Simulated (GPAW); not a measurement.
Wanted: an ASE script for a GPAW 26.7.0 run.

```yaml
Task: band structure
Functional: PBE
Potentials_or_basis: GPAW PAW data sets (gpaw-data 1.2.1)
Cutoff: 800 eV
Basis: pw
k_mesh: 5 × 5 × 5
Occupations: fermi-dirac, width 0.05 eV
Spin: collinear spin, ferromagnetic start
Starting_moments: "[7.0, 0.0, 0.0, 0.0, 0.0] μB"
Hubbard_terms: Gd f U = 7 eV
Maxiter: 150
Band_path: GXMGRX,MR
Band_points: 80
```

The structure of GdAlO3 lies in GdAlO3.cif:

```cif
data_GdAlO3
_cell_length_a 3.73532800
_cell_length_b 3.73532800
_cell_length_c 3.73532800
_cell_angle_alpha 90.00000000
_cell_angle_beta 90.00000000
_cell_angle_gamma 90.00000000
_space_group_name_H-M_alt 'Pm-3m'
_space_group_name_Hall '-P 4 2 3'
_space_group_IT_number 221
loop_
_space_group_symop_operation_xyz
'x,y,z'
'-x,-y,-z'
'-y,x,z'
'y,-x,-z'
'-x,-y,z'
'x,y,-z'
'y,-x,z'
'-y,x,-z'
'x,-y,-z'
'-x,y,z'
'-y,-x,-z'
'y,x,z'
'-x,y,-z'
'x,-y,z'
'y,x,-z'
'-y,-x,z'
'z,x,y'
'-z,-x,-y'
'z,-y,x'
'-z,y,-x'
'z,-x,-y'
'-z,x,y'
'z,y,-x'
'-z,-y,x'
'-z,x,-y'
'z,-x,y'
'-z,-y,-x'
'z,y,x'
'-z,-x,y'
'z,x,-y'
'-z,y,x'
'z,-y,-x'
'y,z,x'
'-y,-z,-x'
'x,z,-y'
'-x,-z,y'
'-y,z,-x'
'y,-z,x'
'-x,z,y'
'x,-z,-y'
'-y,-z,x'
'y,z,-x'
'-x,-z,-y'
'x,z,y'
'y,-z,-x'
'-y,z,x'
'x,-z,y'
'-x,z,-y'
loop_
_atom_site_label
_atom_site_type_symbol
_atom_site_symmetry_multiplicity
_atom_site_Wyckoff_symbol
_atom_site_fract_x
_atom_site_fract_y
_atom_site_fract_z
_atom_site_occupancy
Gd1 Gd 1 a 0.0000000000 0.0000000000 0.0000000000 1
Al1 Al 1 b 0.5000000000 0.5000000000 0.5000000000 1
O1 O 3 c 0.5000000000 0.5000000000 0.0000000000 1
```

The cell comes from a database or a generator and needn't be the stable form of this composition.

The input as run:

run.py

```python
from ase.dft.bandgap import bandgap
from ase.io import read, write
from ase.units import GPa
from gpaw import GPAW, PW

atoms = read('GdAlO3.cif')
atoms.set_initial_magnetic_moments([7.0, 0.0, 0.0, 0.0, 0.0])

calc = GPAW(mode=PW(800),
            xc='PBE',
            kpts={'size': (5, 5, 5), 'gamma': True},
            occupations={'name': 'fermi-dirac', 'width': 0.05},
            setups={'Gd': ':f,7.0'},
            nbands=38,
            convergence={'density': 1e-05, 'energy': 1e-05},
            maxiter=150,
            txt='gpaw.txt')
atoms.calc = calc
energy = atoms.get_potential_energy()
forces = atoms.get_forces()
stress = atoms.get_stress()
calc.write('gs.gpw')
write('result.traj', atoms)
print(f'Energy: {energy:.6f} eV')
print('Forces (eV/A):')
print(forces.round(4))
print('Stress (GPa):', (stress / GPa).round(3))
print('Moments:', calc.get_magnetic_moments().round(3))
print('Fermi level:', round(calc.get_fermi_level(), 4), 'eV')
print(f'Gap: {bandgap(calc)[0]:.4f} eV, direct: {bandgap(calc, direct=True)[0]:.4f} eV')

path = atoms.cell.bandpath('GXMGRX,MR', npoints=80, eps=1e-4)
bs_calc = calc.fixed_density(kpts=path, symmetry='off', nbands=54,
                             convergence={'bands': 'CBM+6.0', 'eigenstates': 1e-6}, txt='bands.txt')
bs = bs_calc.band_structure()
bs.write('bs.json')
print(f'Gap on the path: {bandgap(bs_calc)[0]:.4f} eV')
```

Potentials or basis: GPAW PAW data sets (gpaw-data 1.2.1), pw.

The run is started by

```bash
$ OMP_NUM_THREADS=1 python run.py
```

Results of the run:

```json
{"Pressure": "2.2 GPa", "Band gap on the k mesh": "2.81 eV, indirect (least direct gap 3.25 eV)", "Band gap along the path": "2.66 eV, indirect (least direct gap 3.25 eV)", "Net moment": "7.00 μB per cell", "Site moments": "Gd +6.93; Al +0.00; O -0.01 μB"}
```

Caveat: one-centre terms of the f shell are cut off; spin-orbit coupling is left out, which moves the levels of the heavy elements; the mesh misses the band edges, which the band path finds closer together; a cell with one magnetic atom can't hold antiferromagnetic order, which such compounds often take.

It took 3.7 min on 1 thread of Arm Neoverse V1, on a shared host, peak memory 0.73 GiB.
